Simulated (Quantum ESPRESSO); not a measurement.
# SnAu (Yuanjiangite): band structure with PBEsol

The system is SnAu (Yuanjiangite).

```xyz
4
Lattice="4.3140 0.0000 0.0000 -2.1570 3.7360 0.0000 0.0000 0.0000 5.5120" Properties=species:S:1:pos:R:3 pbc="T T T"
Au    0.0000    0.0000    2.7560
Au    0.0000    0.0000    0.0000
Sn    2.1570    1.2453    4.1340
Sn    0.0000    2.4907    1.3780
```

```yaml
Program: Quantum ESPRESSO 7.5
Task: band structure
Functional: PBEsol
Potentials_or_basis: GBRV 1.5 PBEsol
Cutoff: 925 eV
Density_cutoff: 7401 eV
k_mesh: 7 × 7 × 5
Occupations: fermi-dirac, width 0.05 eV
Spin: no spin polarisation
Mixing_beta: 0.5
Most_SCF_iterations: 120
SCF_threshold: 8e-10 Ry
```

- Pressure: 1.2 GPa
- Band gap on the k mesh: none (metal or under the smearing width)

Stress tensor (GPa, compression positive):
```
0.90 0.00 0.00
0.00 0.90 0.00
0.00 0.00 1.78
```

Levels at the corners of the path, in eV from the Fermi level:
```
point  band 21  band 22  band 23  band 24  band 25  band 26  band 27  band 28  band 29  band 30
    Γ    -3.73    -3.73    -0.79     0.96     0.96     2.95     3.17     3.44     3.44     4.27
    M    -3.80    -3.72    -2.10    -1.85    -1.79    -1.03     0.90     3.74     4.85     4.97
    K    -3.86    -3.77    -3.77    -1.26    -0.13    -0.13     1.08     1.08     1.68     6.07
    Γ    -3.73    -3.73    -0.79     0.96     0.96     2.95     3.17     3.44     3.44     4.27
    A    -4.82    -4.82     0.21     0.21     2.68     2.68     2.68     2.68     4.82     4.82
    L    -4.42    -4.42    -3.85    -3.85     0.64     0.64     1.77     1.77     4.92     4.92
    H    -4.68    -4.68    -3.20    -3.20    -2.22    -2.22     5.17     5.17     6.07     6.07
    A    -4.82    -4.82     0.21     0.21     2.68     2.68     2.68     2.68     4.82     4.82
    L    -4.42    -4.42    -3.85    -3.85     0.64     0.64     1.77     1.77     4.92     4.92
    M    -3.80    -3.72    -2.10    -1.85    -1.79    -1.03     0.90     3.74     4.85     4.97
    K    -3.86    -3.77    -3.77    -1.26    -0.13    -0.13     1.08     1.08     1.68     6.07
    H    -4.68    -4.68    -3.20    -3.20    -2.22    -2.22     5.17     5.17     6.07     6.07
```

Run time: 4 min on 2 MPI ranks on Intel(R) Xeon(R) Platinum 8175M CPU @ 2.50GHz (Skylake/Cascade Lake), with other jobs on the host, peak memory 1.1 GiB a rank.

Caveat: spin-orbit coupling is left out, which moves the levels of the heavy elements.
